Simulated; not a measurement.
## Structures of TaAs: which is lowest?

Plane-wave DFT with scalar-relativistic PAW potentials, cutoff 420 eV, Γ-centred meshes chosen by cell and gap, Gaussian smearing with energies taken to zero width. Every cell was relaxed (cell and atoms) in a run of its own, within the symmetry of its start. Functional: PBE.

Relaxed structures (starts from databases or built by putting these elements on another compound's sites):
A. I4_1md, 4 atoms in the computed cell, a = 3.463 Å, c = 11.735 Å; sites (symmetry × multiplicity) Ta 2mm. × 4, As 2mm. × 4; start: database
B. Fm-3m, 2 atoms in the computed cell, a = 5.267 Å; sites (symmetry × multiplicity) Ta m-3m × 4, As m-3m × 4; start: built

Q: Rank them by energy. Could pressure change the order?

A:
```csv
structure,group,E − E(lowest) (meV/atom),V (Å³/atom),gap on mesh (eV)
A,I4_1md,0.0,17.59,0.00
B,Fm-3m,574,18.26,0.00
```

A is lowest, 574 meV/atom under B. The lowest is also the densest of these, so pressure wouldn't bring one of the others in at first order. Other structures may lie lower than all of these, and vibrations aren't counted.

Spin-orbit coupling is left out, which matters for the bands of heavy elements.

One of the runs behind this, the PBE cell relaxation (2 atoms in its input), took 2.5 min of wall time on one thread of Arm Neoverse V1, with a peak memory of 0.7 GiB. Command: `dft run input.yaml --threads 1 --pin off --max-ram 2560MiB --backend cpu --events-out ev --progress --plain --runs-dir out`. The host was shared with other jobs. The program was a development build.
